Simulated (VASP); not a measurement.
# BaZrO3 (Pm-3m) in VASP: equation of state

Aim: energy against volume of BaZrO3 in PBEsol, for its equilibrium volume and stiffness.

Program: VASP 6.6.1. These are calculated values, not measurements. Logs are shortened: lines on timing, memory, paths and dates and some standing lists are left out, and cuts for length are marked.

## (1) Starting point

The structure is cubic, space group Pm-3m (No. 221). Conventional cell: a = 4.191 Å, b = 4.191 Å, c = 4.191 Å, α = 90.00°, β = 90.00°, γ = 90.00°. Ba (site symmetry m-3m) is surrounded by 12 O at 2.96 Å. Zr (site symmetry m-3m) has 6 O at 2.10 Å as nearest neighbours. O (site symmetry 4/mmm) has 2 Zr at 2.10 Å as nearest neighbours.

## (2) Equation of state, PBEsol, 13.84 Å³/atom (volume scaled by 0.94)

The input, INCAR:

```
SYSTEM = BaZrO3
PREC = Accurate
ENCUT = 520
EDIFF = 1E-7
ISMEAR = -1
SIGMA = 0.05
LREAL = .FALSE.
LASPH = .TRUE.
NELM = 60
ALGO = Normal
ISIF = 2
LWAVE = .FALSE.
LCHARG = .FALSE.
GGA = PS
NBANDS = 28
KPAR = 2
```

The input, KPOINTS:

```
Automatic mesh
0
G
  6 6 6
  0 0 0
```

The input, POSCAR:

```
BaZrO3
1.0
    4.1057784409      0.0000000000      0.0000000000
    0.0000000000      4.1057784409      0.0000000000
    0.0000000000      0.0000000000      4.1057784409
Ba Zr O
1 1 3
Direct
    0.0000000000      0.0000000000      0.0000000000
    0.5000000000      0.5000000000      0.5000000000
    0.5000000000      0.5000000000      0.0000000000
    0.5000000000      0.0000000000      0.5000000000
    0.0000000000      0.5000000000      0.5000000000
```

Potentials or basis: VASP PAW PBE potentials, release 64 (Ba_sv, Zr_sv, O).

On the command line:

```bash
cat potpaw_PBE.64/Ba_sv/POTCAR potpaw_PBE.64/Zr_sv/POTCAR potpaw_PBE.64/O/POTCAR > POTCAR
mpirun -np 2 vasp_std > vasp.out
```

OUTCAR:

```text
SYSTEM = BaZrO3
   PREC = Accurate
   ENCUT = 520
   EDIFF = 1E-7
   ISMEAR = -1
   LREAL = .FALSE.
   LASPH = .TRUE.
   NELM = 60
   ISIF = 2
   GGA = PS

 Found     20 irreducible k-points:

 Following reciprocal coordinates:
            Coordinates               Weight
  0.000000  0.000000  0.000000      1.000000
  0.166667  0.000000  0.000000      6.000000
  0.333333  0.000000  0.000000      6.000000
  0.500000  0.000000  0.000000      3.000000
  0.166667  0.166667  0.000000     12.000000
  0.333333  0.166667  0.000000     24.000000
   k-points           NKPTS =     20   k-points in BZ     NKDIM =     20   number of bands    NBANDS=     28
   number of dos      NEDOS =    301   number of ions     NIONS =      5
   total plane-waves  NPLWV =  32768
   dimension x,y,z NGX =    32 NGY =   32 NGZ =   32
   dimension x,y,z NGXF=    64 NGYF=   64 NGZF=   64
   ions per type =               1   1   3
   NGX,Y,Z   is equivalent  to a cutoff of  12.96, 12.96, 12.96 a.u.
   NGXF,Y,Z  is equivalent  to a cutoff of  25.91, 25.91, 25.91 a.u.
 SYSTEM =  BaZrO3
   PREC   = accura    normal or accurate (medium, high low for compatibility)
   ISTART =      0    job   : 0-new  1-cont  2-samecut
   ICHARG =      2    charge: 1-file 2-atom 10-const
   ISPIN  =      1    spin polarized calculation?
   LNONCOLLINEAR =      F non collinear calculations
   LSORBIT =      F    spin-orbit coupling
   LASPH  =      T    aspherical Exc in radial PAW
   ENCUT  =  520.0 eV  38.22 Ry    6.18 a.u.   7.63  7.63  7.63*2*pi/ulx,y,z
   NELM   =     60;   NELMIN=  2; NELMDL= -5     # of ELM steps
   EDIFF  = 0.1E-06   stopping-criterion for ELM
   LREAL  =      F    real-space projection
[... 7 lines left out ...]
   TEBEG  =    0.0;   TEEND  =   0.0 temperature during run
   PSTRESS=    0.0 pullay stress
   NELECT =      40.0000    total number of electrons
   NUPDOWN=      -1.0000    fix difference up-down
   EMIN   =  10.00;   EMAX   =-10.00  energy-range for DOS
   EFERMI =   0.00;   METHOD = LEGACY
   ISMEAR =    -1;   SIGMA  =   0.05  broadening in eV -4-tet -1-fermi 0-gaus
   EFERMI_NEDOS =   21; number of points for ismear=-14 and -15
   IALGO  =     38    algorithm
   IMIX   =      4    mixing-type and parameters
     AMIX     =   0.40;   BMIX     =  1.00
     AMIX_MAG =   1.60;   BMIX_MAG =  1.00
  volume/ion in A,a.u.               =      13.84        93.41
  Fermi-wavevector in a.u.,A,eV,Ry     =   1.363639  2.576903 25.300176  1.859511
  Thomas-Fermi vector in A             =   2.490024
   LORBIT       =      0    0 simple, 1 ext, 2 COOP (PROOUT), +10 PAW based schemes
   GGA     = PS    functional components
   LHFCALC =     F    Hartree Fock is set to
   AEXX    =    0.0000 exact exchange contribution
   IVDW    =     0    specifies the selected vdW correction
   LEPSILON=     F    determine dielectric tensor
   LRPA    =     F    only Hartree local field effects (RPA)
 non-spin polarized calculation
  energy-cutoff  :      520.00
  volume of cell :       69.21
 maximum number of plane-waves:      1888
 NGX is ok and might be reduce to    32
   NGX = 15   NGY = 15   NGZ = 15

 number of electron      40.0000022 magnetization

 Free energy of the ion-electron system (eV)
  ---------------------------------------------------
  ext. energy  EPLUGINS =         0.00000000
  ---------------------------------------------------
  free energy    TOTEN  =       -43.47068899 eV

  energy without entropy =      -43.47068899  energy(sigma->0) =      -43.47068899

 E-fermi :   5.3257     XC(G=0): -11.3382

 val. band max:        4.0902432297   @ k =   0.5000   0.5000   0.5000
 cond. band min:       7.3165259298   @ k =   0.0000   0.0000   0.0000
 fundamental gap:      3.2262827002
 Fermi energy:         5.3256733657

 k-point     1 :       0.0000    0.0000    0.0000
  band No.  band energies     occupation
      1     -42.4030      2.00000
      2     -20.9756      2.00000
      3     -20.7076      2.00000
      4     -20.7076      2.00000
      5     -20.7076      2.00000
      6     -12.2968      2.00000
      7     -12.0653      2.00000
      8     -12.0653      2.00000
      9      -6.1242      2.00000
     10      -6.1242      2.00000
     11      -6.1242      2.00000
     12       2.7403      2.00000
     13       2.7403      2.00000
     14       2.7403      2.00000
     15       2.9942      2.00000
     16       2.9942      2.00000
     17       2.9942      2.00000
     18       3.9543      2.00000
     19       3.9543      2.00000
     20       3.9543      2.00000
     21       7.3165      0.00000
     22       7.3165      0.00000
     23       7.3165      0.00000
     24       8.6987      0.00000
     25       8.6987      0.00000
     26      10.3859      0.00000
     27      12.2321      0.00000
     28      12.2321      0.00000

 k-point     2 :       0.1667    0.0000    0.0000
  band No.  band energies     occupation
      1     -42.4017      2.00000
      2     -21.0512      2.00000
      3     -20.7051      2.00000
      4     -20.7051      2.00000
      5     -20.6980      2.00000
      6     -12.3303      2.00000
      7     -12.0574      2.00000
      8     -11.8141      2.00000
      9      -6.1033      2.00000
     10      -6.1033      2.00000
     11      -6.0532      2.00000
     12       2.2681      2.00000
     13       2.6052      2.00000
     14       2.6052      2.00000
     15       2.7264      2.00000
     16       2.7264      2.00000
     17       2.7633      2.00000
     18       3.2124      2.00000
     19       3.8737      2.00000
     20       3.8737      2.00000
     21       7.4272      0.00000
     22       7.9990      0.00000
     23       7.9990      0.00000
     24       9.1845      0.00000
     25       9.1930      0.00000
     26      11.0045      0.00000
     27      12.2352      0.00000
     28      12.6282      0.00000

 k-point     3 :       0.3333    0.0000    0.0000
  band No.  band energies     occupation
      1     -42.3992      2.00000
      2     -21.2031      2.00000
      3     -20.7000      2.00000
      4     -20.7000      2.00000
      5     -20.6681      2.00000
      6     -12.4863      2.00000
      7     -12.0419      2.00000
      8     -11.1757      2.00000
      9      -6.0610      2.00000
     10      -6.0610      2.00000
     11      -5.9133      2.00000
     12       0.9748      2.00000
     13       2.2425      2.00000
     14       2.2425      2.00000
     15       2.3686      2.00000
     16       2.3895      2.00000
     17       2.3895      2.00000
     18       2.4412      2.00000
     19       3.7807      2.00000
     20       3.7807      2.00000
     21       7.6830      0.00000
     22       9.3747      0.00000
     23       9.3747      0.00000
     24      10.1635      0.00000
     25      10.3246      0.00000
     26      11.9262      0.00000
     27      12.2364      0.00000
     28      12.4728      0.00000

 k-point     4 :       0.5000    0.0000    0.0000
  band No.  band energies     occupation
      1     -42.3980      2.00000
      2     -21.2770      2.00000
      3     -20.6975      2.00000
      4     -20.6975      2.00000
      5     -20.6508      2.00000
      6     -12.5678      2.00000
      7     -12.0341      2.00000
      8     -10.8223      2.00000
      9      -6.0396      2.00000
     10      -6.0396      2.00000
     11      -5.8444      2.00000
     12       0.2844      2.00000
     13       2.0735      2.00000
     14       2.0735      2.00000
     15       2.1899      2.00000
     16       2.1952      2.00000
     17       2.2449      2.00000
     18       2.2449      2.00000
     19       3.7512      2.00000
     20       3.7512      2.00000
     21       7.8353      0.00000
     22      10.1867      0.00000
     23      10.1867      0.00000
     24      10.6826      0.00000
     25      11.0057      0.00000
     26      11.5756      0.00000
     27      12.2308      0.00000
     28      12.9902      0.00000

 k-point     5 :       0.1667    0.1667    0.0000
  band No.  band energies     occupation
      1     -42.4005      2.00000
      2     -21.0701      2.00000
      3     -20.7952      2.00000
      4     -20.7026      2.00000
      5     -20.6565      2.00000
      6     -12.2825      2.00000
      7     -11.8671      2.00000
      8     -11.8083      2.00000
      9      -6.1551      2.00000
     10      -6.0779      2.00000
     11      -5.9681      2.00000
     12       1.9242      2.00000
     13       2.2012      2.00000
     14       2.3226      2.00000
     15       2.4731      2.00000
     16       2.4749      2.00000
     17       3.0147      2.00000
     18       3.0402      2.00000
     19       3.4955      2.00000
     20       3.7764      2.00000
     21       8.0465      0.00000
     22       8.1339      0.00000
     23       8.3178      0.00000
     24       9.6852      0.00000
     25       9.7397      0.00000
     26      11.3741      0.00000
     27      12.5530      0.00000
     28      12.6929      0.00000

 k-point     6 :       0.3333    0.1667    0.0000
  band No.  band energies     occupation
      1     -42.3980      2.00000
      2     -21.1691      2.00000
      3     -20.8141      2.00000
      4     -20.6977      2.00000
      5     -20.6639      2.00000
      6     -12.3547      2.00000
      7     -11.8583      2.00000
      8     -11.2145      2.00000
      9      -6.1350      2.00000
     10      -6.0261      2.00000
     11      -5.9246      2.00000
     12       0.9359      2.00000
     13       1.3890      2.00000
     14       2.0268      2.00000
     15       2.0692      2.00000
     16       2.1847      2.00000
     17       2.6202      2.00000
     18       3.0311      2.00000
     19       3.3848      2.00000
     20       3.6697      2.00000
     21       8.3020      0.00000
     22       9.3424      0.00000
     23       9.4193      0.00000
     24      10.6853      0.00000
     25      10.8517      0.00000
     26      12.0985      0.00000
     27      12.2142      0.00000
     28      12.9097      0.00000

 [... further k-points ...]
[... 5 lines left out ...]
  --------------------------------------------------------------------------------------
  -------------------------------------------------------------------------------------
  Total        4.9383764      4.9383764      4.9383764     -0.0000000      0.0000000     -0.0000000
  in kB      114.3163207    114.3163207    114.3163207     -0.0000000      0.0000000     -0.0000000
  external PRESSURE =     114.3163207 kB  Pullay stress =       0.0000000 kB

 VOLUME and BASIS-vectors are now :
 -----------------------------------------------------------------------------
  energy-cutoff  :      520.00
  volume of cell :       69.21
      direct lattice vectors                 reciprocal lattice vectors
     4.105778441  0.000000000  0.000000000     0.243559173  0.000000000  0.000000000
     0.000000000  4.105778441  0.000000000     0.000000000  0.243559173  0.000000000
     0.000000000  0.000000000  4.105778441     0.000000000  0.000000000  0.243559173

 POSITION                                       TOTAL-FORCE (eV/Angst)
 -----------------------------------------------------------------------------------
      0.00000      0.00000      0.00000         0.000000      0.000000      0.000000
      2.05289      2.05289      2.05289         0.000000      0.000000      0.000000
      2.05289      2.05289      0.00000         0.000000      0.000000      0.000000
      2.05289      0.00000      2.05289         0.000000      0.000000      0.000000
      0.00000      2.05289      2.05289         0.000000      0.000000      0.000000
 -----------------------------------------------------------------------------------
    total drift:                                0.000000     -0.000000     -0.000000

  FREE ENERGIE OF THE ION-ELECTRON SYSTEM (eV)
  ---------------------------------------------------
  free  energy   TOTEN  =       -43.4706889879 eV

  energy  without entropy=      -43.4706889879  energy(sigma->0) =      -43.47068899
```

It took 31 s on 2 MPI ranks of AMD EPYC 7R43 (Zen 3), shared host; peak memory 0.17 GiB.

Results:

| Quantity | Value |
| --- | --- |
| Free energy | -43.4707 eV |
| Pressure | 11.4 GPa |
| Band gap on the k mesh | 3.23 eV, indirect (least direct gap 3.36 eV) |

Caveat: the PAW data sets were made with another functional, which shifts forces and pressure a little; spin-orbit coupling is left out, which moves the levels of the heavy elements.

## (3) Equation of state, PBEsol, 14.14 Å³/atom (volume scaled by 0.96)

INCAR is that of step 2.

KPOINTS is that of step 2.

POSCAR, as its differences from that of step 2:

```diff
@@ -2,5 +2,5 @@
 1.0
-    4.1057784409      0.0000000000      0.0000000000
-    0.0000000000      4.1057784409      0.0000000000
-    0.0000000000      0.0000000000      4.1057784409
+    4.1346933262      0.0000000000      0.0000000000
+    0.0000000000      4.1346933262      0.0000000000
+    0.0000000000      0.0000000000      4.1346933262
 Ba Zr O
```

Potentials or basis: VASP PAW PBE potentials, release 64 (Ba_sv, Zr_sv, O).

On the command line:

```bash
cat potpaw_PBE.64/Ba_sv/POTCAR potpaw_PBE.64/Zr_sv/POTCAR potpaw_PBE.64/O/POTCAR > POTCAR
mpirun -np 2 vasp_std > vasp.out
```

It took 28 s on 2 MPI ranks of AMD EPYC 7R43 (Zen 3), shared host; peak memory 0.16 GiB.

It converged, with:

```
Free energy            : -43.5574 eV
Pressure               : 7.2 GPa
Band gap on the k mesh : 3.19 eV, indirect (least direct gap 3.36 eV)
```

Caveat: the PAW data sets were made with another functional, which shifts forces and pressure a little; spin-orbit coupling is left out, which moves the levels of the heavy elements.

## (4) Equation of state, PBEsol, 14.43 Å³/atom (volume scaled by 0.98)

INCAR is that of step 3.

KPOINTS is that of step 3.

POSCAR, as its differences from that of step 3:

```diff
@@ -2,5 +2,5 @@
 1.0
-    4.1346933262      0.0000000000      0.0000000000
-    0.0000000000      4.1346933262      0.0000000000
-    0.0000000000      0.0000000000      4.1346933262
+    4.1632093537      0.0000000000      0.0000000000
+    0.0000000000      4.1632093537      0.0000000000
+    0.0000000000      0.0000000000      4.1632093537
 Ba Zr O
```

On the command line:

```bash
cat potpaw_PBE.64/Ba_sv/POTCAR potpaw_PBE.64/Zr_sv/POTCAR potpaw_PBE.64/O/POTCAR > POTCAR
mpirun -np 2 vasp_std > vasp.out
```

Wall time 28 s (2 MPI ranks of AMD EPYC 7R43 (Zen 3), shared host); peak memory 0.16 GiB.

Results (log left out):

| Property | Result |
| --- | --- |
| Free energy | -43.6070 eV |
| Pressure | 3.3 GPa |
| Band gap on the k mesh | 3.15 eV, indirect (least direct gap 3.34 eV) |

Caveat: the PAW data sets were made with another functional, which shifts forces and pressure a little; spin-orbit coupling is left out, which moves the levels of the heavy elements.

## (5) Equation of state, PBEsol, 15.02 Å³/atom (volume scaled by 1.02)

INCAR is that of step 4.

KPOINTS is that of step 4.

POSCAR, as its differences from that of step 4:

```diff
@@ -2,5 +2,5 @@
 1.0
-    4.1632093537      0.0000000000      0.0000000000
-    0.0000000000      4.1632093537      0.0000000000
-    0.0000000000      0.0000000000      4.1632093537
+    4.2190980275      0.0000000000      0.0000000000
+    0.0000000000      4.2190980275      0.0000000000
+    0.0000000000      0.0000000000      4.2190980275
 Ba Zr O
```

On the command line:

```bash
cat potpaw_PBE.64/Ba_sv/POTCAR potpaw_PBE.64/Zr_sv/POTCAR potpaw_PBE.64/O/POTCAR > POTCAR
mpirun -np 2 vasp_std > vasp.out
```

Wall time 30 s (2 MPI ranks of AMD EPYC 7R43 (Zen 3), shared host); peak memory 0.16 GiB.

Results (log left out):

| Property | Result |
| --- | --- |
| Free energy | -43.6094 eV |
| Pressure | -3.2 GPa |
| Band gap on the k mesh | 3.07 eV, indirect (least direct gap 3.31 eV) |

Caveat: the PAW data sets were made with another functional, which shifts forces and pressure a little; spin-orbit coupling is left out, which moves the levels of the heavy elements.

## (6) Equation of state, PBEsol, 15.32 Å³/atom (volume scaled by 1.04)

INCAR is that of step 5.

KPOINTS is that of step 5.

POSCAR, as its differences from that of step 5:

```diff
@@ -2,5 +2,5 @@
 1.0
-    4.2190980275      0.0000000000      0.0000000000
-    0.0000000000      4.2190980275      0.0000000000
-    0.0000000000      0.0000000000      4.2190980275
+    4.2464955356      0.0000000000      0.0000000000
+    0.0000000000      4.2464955356      0.0000000000
+    0.0000000000      0.0000000000      4.2464955356
 Ba Zr O
```

Potentials or basis: VASP PAW PBE potentials, release 64 (Ba_sv, Zr_sv, O).

On the command line:

```bash
cat potpaw_PBE.64/Ba_sv/POTCAR potpaw_PBE.64/Zr_sv/POTCAR potpaw_PBE.64/O/POTCAR > POTCAR
mpirun -np 2 vasp_std > vasp.out
```

Run time: 28 s. Hardware: 2 MPI ranks of AMD EPYC 7R43 (Zen 3), shared host; peak memory 0.16 GiB.

It converged, with:

| Quantity | Value |
| --- | --- |
| Free energy | -43.5688 eV |
| Pressure | -5.9 GPa |
| Band gap on the k mesh | 3.02 eV, indirect (least direct gap 3.29 eV) |

Caveat: the PAW data sets were made with another functional, which shifts forces and pressure a little; spin-orbit coupling is left out, which moves the levels of the heavy elements.

## (7) Equation of state, PBEsol, 15.61 Å³/atom (volume scaled by 1.06)

INCAR is that of step 6.

KPOINTS is that of step 6.

POSCAR, as its differences from that of step 6:

```diff
@@ -2,5 +2,5 @@
 1.0
-    4.2464955356      0.0000000000      0.0000000000
-    0.0000000000      4.2464955356      0.0000000000
-    0.0000000000      0.0000000000      4.2464955356
+    4.2735440071      0.0000000000      0.0000000000
+    0.0000000000      4.2735440071      0.0000000000
+    0.0000000000      0.0000000000      4.2735440071
 Ba Zr O
```

On the command line:

```bash
cat potpaw_PBE.64/Ba_sv/POTCAR potpaw_PBE.64/Zr_sv/POTCAR potpaw_PBE.64/O/POTCAR > POTCAR
mpirun -np 2 vasp_std > vasp.out
```

It took 31 s on 2 MPI ranks of AMD EPYC 7R43 (Zen 3), shared host; peak memory 0.17 GiB.

Results (log left out):

```yaml
Free_energy: -43.5042 eV
Pressure: -8.4 GPa
Band_gap_on_the_k_mesh: 2.98 eV, indirect (least direct gap 3.26 eV)
```

Caveat: the PAW data sets were made with another functional, which shifts forces and pressure a little; spin-orbit coupling is left out, which moves the levels of the heavy elements.

## (8) Equation of state, PBEsol

Potentials or basis: VASP PAW PBE potentials, release 64 (Ba_sv, Zr_sv, O).

No new run: the results of the series are fitted here.

What came out:

| Property | Result |
| --- | --- |
| Equilibrium volume | 14.73 Å³/atom |
| Bulk modulus | 162 GPa |
| Pressure derivative of the bulk modulus | 4.4 |

Energy against volume, from the lowest point:
```tsv
volume (Å³/atom)	energy (meV/atom)
13.843	30.49
14.137	13.16
14.432	3.23
14.726	0.00
15.021	2.75
15.315	10.87
15.610	23.79
```

Caveat: the PAW data sets were made with another functional, which shifts forces and pressure a little. The run has no spin-orbit coupling, so splittings on Ba are missing.
